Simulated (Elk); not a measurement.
# CdSe (Fm-3m) in Elk: a series of runs

One crystal, CdSe, is run at these levels: PBEsol; tasks: equation of state.

All numbers are computed with Elk 11.2.3 (patched build); they aren't measurements. Logs are shortened: lines on timing, memory, paths and dates and some standing lists are left out, and cuts for length are marked.

## (1) The crystal as given

The structure is cubic, space group Fm-3m (No. 225). Conventional cell: a = 5.748 Å, b = 5.748 Å, c = 5.748 Å, α = 90.00°, β = 90.00°, γ = 90.00°. Cd (site symmetry m-3m) has 6 Se at 2.87 Å as nearest neighbours. Around Se (site symmetry m-3m) lie 6 Cd at 2.87 Å.

Measurements of this composition are mostly on another form, of space group No. 186.

## (2) Equation of state, PBEsol, 22.31 Å³/atom (volume scaled by 0.94)

Contents of elk.in:

```
tasks
  0

xctype
  22

rgkmax
  10.0

gmaxvr
  20.0

lmaxapw
  10

lmaxo
  8

nrmtscf
  1.5

nxlo
  2

lorbcnd
  .true.

nempty
  8

epspot
  1e-06

epsengy
  1e-05

maxscl
  120

stype
  3

swidth
  0.001837466

tforce
  .true.

sppath
  './'

avec
  0.00000000000 5.32012580246 5.32012580246
  5.32012580246 0.00000000000 5.32012580246
  5.32012580246 5.32012580246 0.00000000000

atoms
  2
  'Cd.in'
  1
  0.0000000000 0.0000000000 0.0000000000   0.000 0.000 0.000
  'Se.in'
  1
  0.5000000000 0.5000000000 0.5000000000   0.000 0.000 0.000

ngridk
  8 8 8
```

Contents of Cd.in:

```
 'Cd'                                       : spsymb
 'cadmium'                                  : spname
  -48.0000                                  : spzn
   204912.7176                              : spmass
  0.288675E-06    2.6000    41.8471    600    : rminsp, rmt, rmaxsp, nrmt
  15                                        : nstsp
   1   0   1   2.00000  T                   : nsp, lsp, ksp, occsp, spcore
   2   0   1   2.00000  T
   2   1   1   2.00000  T
   2   1   2   4.00000  T
   3   0   1   2.00000  T
   3   1   1   2.00000  T
   3   1   2   4.00000  T
   3   2   2   4.00000  T
   3   2   3   6.00000  T
   4   0   1   2.00000  T
   4   1   1   2.00000  F
   4   1   2   4.00000  F
   4   2   2   4.00000  F
   4   2   3   6.00000  F
   5   0   1   2.00000  F
   1                                        : apword
    0.1500   0  F                           : apwe0, apwdm, apwve
   0                                        : nlx
   5                                        : nlorb
   0   2                                    : lorbl, lorbord
    0.1500   0  F                           : lorbe0, lorbdm, lorbve
    0.1500   1  F
   1   2                                    : lorbl, lorbord
    0.1500   0  F                           : lorbe0, lorbdm, lorbve
    0.1500   1  F
   2   2                                    : lorbl, lorbord
    0.1500   0  F                           : lorbe0, lorbdm, lorbve
    0.1500   1  F
   1   2                                    : lorbl, lorbord
    0.1500   0  F                           : lorbe0, lorbdm, lorbve
   -2.3934   0  T
   2   2                                    : lorbl, lorbord
    0.1500   0  F                           : lorbe0, lorbdm, lorbve
   -0.4270   0  T
```

Contents of Se.in:

```
 'Se'                                       : spsymb
 'selenium'                                 : spname
  -34.0000                                  : spzn
   143935.2749                              : spmass
  0.342997E-06    2.4000    37.1314    500    : rminsp, rmt, rmaxsp, nrmt
  12                                        : nstsp
   1   0   1   2.00000  T                   : nsp, lsp, ksp, occsp, spcore
   2   0   1   2.00000  T
   2   1   1   2.00000  T
   2   1   2   4.00000  T
   3   0   1   2.00000  T
   3   1   1   2.00000  T
   3   1   2   4.00000  T
   3   2   2   4.00000  F
   3   2   3   6.00000  F
   4   0   1   2.00000  F
   4   1   1   2.00000  F
   4   1   2   2.00000  F
   1                                        : apword
    0.1500   0  F                           : apwe0, apwdm, apwve
   0                                        : nlx
   5                                        : nlorb
   0   2                                    : lorbl, lorbord
    0.1500   0  F                           : lorbe0, lorbdm, lorbve
    0.1500   1  F
   1   2                                    : lorbl, lorbord
    0.1500   0  F                           : lorbe0, lorbdm, lorbve
    0.1500   1  F
   2   2                                    : lorbl, lorbord
    0.1500   0  F                           : lorbe0, lorbdm, lorbve
    0.1500   1  F
   2   2                                    : lorbl, lorbord
    0.1500   0  F                           : lorbe0, lorbdm, lorbve
   -1.9444   0  T
   0   2                                    : lorbl, lorbord
    0.1500   0  F                           : lorbe0, lorbdm, lorbve
   -0.6402   0  T
```

Potentials or basis: APW+lo converged.

Launch:

```sh
$ OMP_NUM_THREADS=2 elk
```

INFO.OUT:

```text
┌─────────────────────────┐
│ Elk code version 11.2.3 │
└─────────────────────────┘

All units are atomic (Hartree, Bohr, etc.)

┌─────────────────────────────────────────────────┐
│ Ground-state run starting from atomic densities │
└─────────────────────────────────────────────────┘

Lattice vectors :
   0.000000000       5.320125802       5.320125802
   5.320125802       0.000000000       5.320125802
   5.320125802       5.320125802       0.000000000

Reciprocal lattice vectors :
 -0.5905109710      0.5905109710      0.5905109710
  0.5905109710     -0.5905109710      0.5905109710
  0.5905109710      0.5905109710     -0.5905109710

Unit cell volume      :    301.1588996
Brillouin zone volume :   0.8236522772

Muffin-tin inner radius fraction :   0.1000000000E-01

Nuclei treated as point charges

Species : 1 (Cd)
 parameters loaded from : Cd.in
 name : cadmium
 nuclear charge    :   -48.00000000
 electronic charge :    48.00000000
 atomic mass :    204912.7176
 muffin-tin radius :    2.600000000
 number of radial points in muffin-tin :    897
 inner part over the whole radius :   0.9874228195E-02
 number on inner part of muffin-tin    :    645
 approximate nuclear radius :   0.8708852602E-04
 number of mesh points to nuclear radius :    335
 atomic positions (lattice), magnetic fields (Cartesian) :
  1 :   0.00000000  0.00000000  0.00000000    0.00000000  0.00000000  0.00000000

Species : 2 (Se)
 parameters loaded from : Se.in
 name : selenium
 nuclear charge    :   -34.00000000
 electronic charge :    34.00000000
 atomic mass :    143935.2749
 muffin-tin radius :    2.400000000
 number of radial points in muffin-tin :    749
 inner part over the whole radius :   0.9801999982E-02
 number on inner part of muffin-tin    :    535
 approximate nuclear radius :   0.7785908700E-04
 number of mesh points to nuclear radius :    271
 atomic positions (lattice), magnetic fields (Cartesian) :
  1 :   0.50000000  0.50000000  0.50000000    0.00000000  0.00000000  0.00000000

Total number of atoms per unit cell :    2
Total muffin-tin volume :    131.5280124
 ratio of muffin-tin to unit cell volume :   0.4367395837

Spin treatment :
 spin-unpolarised

Number of Bravais lattice symmetries :   48
Number of crystal symmetries         :   48
Crystal has inversion symmetry
Real symmetric eigensolver will be used

k-point grid :      8     8     8
k-point offset :    0.000000000       0.000000000       0.000000000
k-point set is reduced with full crystal symmetry group
Total number of k-points :       29

Muffin-tin radius times maximum |G+k| :    10.00000000
 using average radius
Maximum |G+k| for APW functions       :    4.000000000
Maximum (1/2)|G+k|²                   :    8.000000000
Maximum |G| for potential and density :    20.00000000
Constant for pseudocharge density :   13
 order of it for each species :   20  20
 order of it for pair densities of each species (exact exchange by exxq0 0: 22) :   20  18
Radial integration step length :    1

G-vector grid sizes :     48    48    48
Number of G-vectors :    40821

Maximum angular momentum used for
 APW functions            :   10
 outer part of muffin-tin :    8
 inner part of muffin-tin :    2

Total nuclear charge    :   -82.00000000
Total core charge       :    48.00000000
Total valence charge    :    34.00000000
Total excess charge     :    0.000000000
Total electronic charge :    82.00000000

Effective Wigner radius, rₛ :   0.9571156407

Number of empty states         :     16
Total number of valence states :     34
Total number of core states    :     48

Conduction state local-orbitals added automatically
Third-order local-orbitals added for an l without core states : F
Total number of local-orbitals :    226

Exchange-correlation functional :     22     0     0
 PBEsol, Phys. Rev. Lett. 100, 136406 (2008)
 gradient requirement :    1
 generalised gradient approximation (GGA)

Smearing type :    3
[... 16 lines left out ...]

Energies :
 Fermi                       :     0.47605564354512E-01
 sum of occupied eigenvalues :     -4772.3271003898
 electron kinetic            :      8348.5915445577
 core electron kinetic       :      7955.8716603290
 Coulomb                     :     -16132.690820734
 Coulomb potential           :     -12800.659349005
 nuclear-nuclear             :     -912.59641377259
 electron-nuclear            :     -17658.928928133
 Madelung                    :     -9732.3611462311
 xc potential                :     -320.25929594265
 exchange                    :     -233.62804323068
 correlation                 :     -4.8215682752147
 electron entropic           :    -0.66815991547165E-04
 total energy                :     -8022.5489544977

Density of states at Fermi energy :    4.842553982
 (states/Hartree/unit cell)

Estimated indirect band gap :   0.1982785406E-01
 from k-point 21 to k-point 1
Estimated direct band gap   :   0.5708211947E-01
 at k-point 1

Charges :
[... 15 lines left out ...]
└─────────────────┘

Energies :
 Fermi                       :     0.48946791252257E-01
 sum of occupied eigenvalues :     -4772.2609239566
 electron kinetic            :      8348.4174809072
 core electron kinetic       :      7955.7427208220
 Coulomb                     :     -16132.731379382
 Coulomb potential           :     -12800.623656769
 nuclear-nuclear             :     -912.59641377259
 electron-nuclear            :     -17659.043852811
 Madelung                    :     -9732.4195509973
 xc potential                :     -320.05474809495
 exchange                    :     -233.63025541989
 correlation                 :     -4.8216359332317
 electron entropic           :    -0.69800775640090E-04
 total energy                :     -8022.7658596284

Density of states at Fermi energy :    5.064529997
 (states/Hartree/unit cell)

Estimated indirect band gap :   0.2001922597E-01
 from k-point 21 to k-point 1
Estimated direct band gap   :   0.5665893879E-01
 at k-point 1

Charges :
 core                        :    48.00000000
 valence                     :    34.00000000
 interstitial                :    2.910325903
 muffin-tins (core leakage)
  species : 1 (Cd)
   atom 1                    :    46.39621319     (  0.2555769500E-03)
  species : 2 (Se)
   atom 1                    :    32.69346091     (  0.5779880269E-04)
 total in muffin-tins        :    79.08967410
 total calculated charge     :    81.99963130
 total charge                :    82.00000000
 error                       :   0.3686990869E-03

RMS change in Kohn-Sham potential (target) :   0.1342619878     (  0.1000000000E-05)
Absolute change in total energy (target)   :   0.2169051307     (  0.1000000000E-04)

[... 13 loops left out; their totals and residuals stand in TOTENERGY.OUT and RMSDVS.OUT ...]

┌──────────────────┐
│ Loop number : 16 │
└──────────────────┘

Energies :
 Fermi                       :     0.20423250285061
 sum of occupied eigenvalues :     -4761.9565268377
 electron kinetic            :      8350.3164674828
 core electron kinetic       :      7955.8796316948
 Coulomb                     :     -16133.847696973
 Coulomb potential           :     -12798.922697590
 nuclear-nuclear             :     -912.59641377259
 electron-nuclear            :     -17662.732352931
 Madelung                    :     -9734.3863481774
 xc potential                :     -313.35029673010
 exchange                    :     -233.70434610998
 correlation                 :     -4.8243802777705
 electron entropic           :    -0.97291357369629E-04
 total energy                :     -8022.0600531689

Density of states at Fermi energy :    7.081221050
 (states/Hartree/unit cell)

Estimated indirect band gap :   0.8260367479E-02
 from k-point 11 to k-point 1
Estimated direct band gap   :   0.3459366917E-01
 at k-point 1

Charges :
 core                        :    48.00000000
 valence                     :    34.00000000
 interstitial                :    2.931622465
 muffin-tins (core leakage)
  species : 1 (Cd)
   atom 1                    :    46.56161863     (  0.2441123694E-03)
  species : 2 (Se)
   atom 1                    :    32.50675890     (  0.5780622956E-04)
 total in muffin-tins        :    79.06837753
 total calculated charge     :    81.99965409
 total charge                :    82.00000000
 error                       :   0.3459104831E-03

RMS change in Kohn-Sham potential (target) :   0.8453790613E-08 (  0.1000000000E-05)
Absolute change in total energy (target)   :   0.5701473128E-05 (  0.1000000000E-04)

Convergence targets achieved

┌──────────────────┐
│ Loop number : 17 │
└──────────────────┘

Energies :
 Fermi                       :     0.20423251858059
 sum of occupied eigenvalues :     -4761.9565260135
 electron kinetic            :      8350.3164684460
 core electron kinetic       :      7955.8796324588
 Coulomb                     :     -16133.847697212
 Coulomb potential           :     -12798.922697691
 nuclear-nuclear             :     -912.59641377259
 electron-nuclear            :     -17662.732353242
 Madelung                    :     -9734.3863483666
 xc potential                :     -313.35029676881
 exchange                    :     -233.70434611549
 correlation                 :     -4.8243802779889
 electron entropic           :    -0.97291370852813E-04
 total energy                :     -8022.0600524507

Density of states at Fermi energy :    7.081222233
 (states/Hartree/unit cell)

Estimated indirect band gap :   0.8260363837E-02
 from k-point 11 to k-point 1
Estimated direct band gap   :   0.3459366524E-01
 at k-point 1

Charges :
 core                        :    48.00000000
 valence                     :    34.00000000
 interstitial                :    2.931622460
 muffin-tins (core leakage)
  species : 1 (Cd)
   atom 1                    :    46.56161864     (  0.2441123682E-03)
  species : 2 (Se)
   atom 1                    :    32.50675890     (  0.5780622987E-04)
 total in muffin-tins        :    79.06837754
 total calculated charge     :    81.99965409
 total charge                :    82.00000000
 error                       :   0.3459104840E-03

┌──────────────────────────────┐
│ Self-consistent loop stopped │
└──────────────────────────────┘

Warning : core states of species 1 leak from the muffin-tin :   0.2441123682E-03

Wrote STATE.OUT

Warning : forces can be off the total's slope at a low rgkmax or by a GGA

Forces :
 species :    1 (Cd)
  atom :    1
   Hellmann-Feynman          :    -0.00000000   -0.00000000   -0.00000000
   IBS                       :     0.00000000    0.00000000    0.00000000
   total force               :     0.00000000    0.00000000   -0.00000000
   total magnitude           :     0.00000000
 species :    2 (Se)
  atom :    1
   Hellmann-Feynman          :    -0.00000000    0.00000000   -0.00000000
   IBS                       :     0.00000000   -0.00000000    0.00000000
   total force               :    -0.00000000   -0.00000000    0.00000000
   total magnitude           :     0.00000000
```

It took 32 s on 2 threads of Arm Neoverse V2, shared host; peak memory 0.19 GiB.

What came out:

```yaml
Free_energy: -218291.3746 eV
Band_gap_on_the_k_mesh: none (metal or under the smearing width)
Density_of_states_at_the_Fermi_level: 0.26 states/eV per cell
```

Caveat: some core charge leaks from the spheres.

## (3) Equation of state, PBEsol, 22.79 Å³/atom (volume scaled by 0.96)

elk.in, as its differences from that of step 2:

```diff
@@ -52,5 +52,5 @@
 avec
-  0.00000000000 5.32012580246 5.32012580246
-  5.32012580246 0.00000000000 5.32012580246
-  5.32012580246 5.32012580246 0.00000000000
+  0.00000000000 5.35759271164 5.35759271164
+  5.35759271164 0.00000000000 5.35759271164
+  5.35759271164 5.35759271164 0.00000000000
```

Cd.in is that of step 2.

Se.in is that of step 2.

Potentials or basis: APW+lo converged.

Launch:

```sh
$ OMP_NUM_THREADS=2 elk
```

Run time: 32 s. Hardware: 2 threads of Arm Neoverse V2, shared host; peak memory 0.19 GiB.

It converged, with:

- Free energy: -218291.3697 eV
- Band gap on the k mesh: none (metal or under the smearing width)
- Density of states at the Fermi level: 0.28 states/eV per cell

Caveat: some core charge leaks from the spheres.

## (4) Equation of state, PBEsol, 23.26 Å³/atom (volume scaled by 0.98)

elk.in, as its differences from that of step 3:

```diff
@@ -52,5 +52,5 @@
 avec
-  0.00000000000 5.35759271164 5.35759271164
-  5.35759271164 0.00000000000 5.35759271164
-  5.35759271164 5.35759271164 0.00000000000
+  0.00000000000 5.39454279452 5.39454279452
+  5.39454279452 0.00000000000 5.39454279452
+  5.39454279452 5.39454279452 0.00000000000
```

Cd.in is that of step 3.

Se.in is that of step 3.

Launch:

```sh
$ OMP_NUM_THREADS=2 elk
```

Wall time 33 s (2 threads of Arm Neoverse V2, shared host); peak memory 0.19 GiB.

The run converged. Its results:

| Property | Result |
| --- | --- |
| Free energy | -218291.3571 eV |
| Band gap on the k mesh | none (metal or under the smearing width) |
| Density of states at the Fermi level | 0.30 states/eV per cell |

Caveat: some core charge leaks from the spheres.

## (5) Equation of state, PBEsol, 23.74 Å³/atom

elk.in, as its differences from that of step 4:

```diff
@@ -52,5 +52,5 @@
 avec
-  0.00000000000 5.39454279452 5.39454279452
-  5.39454279452 0.00000000000 5.39454279452
-  5.39454279452 5.39454279452 0.00000000000
+  0.00000000000 5.43099351368 5.43099351368
+  5.43099351368 0.00000000000 5.43099351368
+  5.43099351368 5.43099351368 0.00000000000
```

Cd.in is that of step 4.

Se.in is that of step 4.

Launch:

```sh
$ OMP_NUM_THREADS=2 elk
```

Run time: 34 s. Hardware: 2 threads of Arm Neoverse V2, shared host; peak memory 0.2 GiB.

Results (log left out):

* Free energy: -218291.3376 eV
* Band gap on the k mesh: none (metal or under the smearing width)
* Density of states at the Fermi level: 0.30 states/eV per cell

Caveat: some core charge leaks from the spheres.

## (6) Equation of state, PBEsol, 24.21 Å³/atom (volume scaled by 1.02)

elk.in, as its differences from that of step 5:

```diff
@@ -52,5 +52,5 @@
 avec
-  0.00000000000 5.43099351368 5.43099351368
-  5.43099351368 0.00000000000 5.43099351368
-  5.43099351368 5.43099351368 0.00000000000
+  0.00000000000 5.46696140630 5.46696140630
+  5.46696140630 0.00000000000 5.46696140630
+  5.46696140630 5.46696140630 0.00000000000
```

Cd.in is that of step 5.

Se.in is that of step 5.

Potentials or basis: APW+lo converged.

Launch:

```sh
$ OMP_NUM_THREADS=2 elk
```

Wall time 34 s (2 threads of Arm Neoverse V2, shared host); peak memory 0.2 GiB.

The run converged. Its results:

* Free energy: -218291.3119 eV
* Band gap on the k mesh: none (metal or under the smearing width)
* Density of states at the Fermi level: 0.30 states/eV per cell

Caveat: some core charge leaks from the spheres.

## (7) Equation of state, PBEsol, 24.69 Å³/atom (volume scaled by 1.04)

elk.in, as its differences from that of step 6:

```diff
@@ -52,5 +52,5 @@
 avec
-  0.00000000000 5.46696140630 5.46696140630
-  5.46696140630 0.00000000000 5.46696140630
-  5.46696140630 5.46696140630 0.00000000000
+  0.00000000000 5.50246215050 5.50246215050
+  5.50246215050 0.00000000000 5.50246215050
+  5.50246215050 5.50246215050 0.00000000000
```

Cd.in is that of step 6.

Se.in is that of step 6.

Launch:

```sh
$ OMP_NUM_THREADS=2 elk
```

Run time: 34 s. Hardware: 2 threads of Arm Neoverse V2, shared host; peak memory 0.2 GiB.

Results (log left out):

```yaml
Free_energy: -218291.2808 eV
Band_gap_on_the_k_mesh: none (metal or under the smearing width)
Density_of_states_at_the_Fermi_level: 0.30 states/eV per cell
```

Caveat: some core charge leaks from the spheres.

## (8) Equation of state, PBEsol, 25.16 Å³/atom (volume scaled by 1.06)

elk.in, as its differences from that of step 7:

```diff
@@ -52,5 +52,5 @@
 avec
-  0.00000000000 5.50246215050 5.50246215050
-  5.50246215050 0.00000000000 5.50246215050
-  5.50246215050 5.50246215050 0.00000000000
+  0.00000000000 5.53751062503 5.53751062503
+  5.53751062503 0.00000000000 5.53751062503
+  5.53751062503 5.53751062503 0.00000000000
```

Cd.in is that of step 7.

Se.in is that of step 7.

Launch:

```sh
$ OMP_NUM_THREADS=2 elk
```

Wall time 35 s (2 threads of Arm Neoverse V2, shared host); peak memory 0.21 GiB.

Results (log left out):

* Free energy: -218291.2449 eV
* Band gap on the k mesh: none (metal or under the smearing width)
* Density of states at the Fermi level: 0.31 states/eV per cell

Caveat: some core charge leaks from the spheres.

## (9) Equation of state, PBEsol

Potentials or basis: APW+lo converged.

No new run: the results of the series are fitted here.

Results:

| Quantity | Value |
| --- | --- |
| Equilibrium volume | 22.28 Å³/atom (rough: see the caveat) |
| Bulk modulus | 70 GPa (rough) |

Energy against volume, from the lowest point:
| volume (Å³/atom) | energy (meV/atom) |
| --- | --- |
| 22.314 | 0.00 |
| 22.788 | 2.43 |
| 23.263 | 8.73 |
| 23.738 | 18.47 |
| 24.213 | 31.33 |
| 24.687 | 46.88 |
| 25.162 | 64.84 |

Caveat: the minimum lies near or beyond the end of the volumes run.
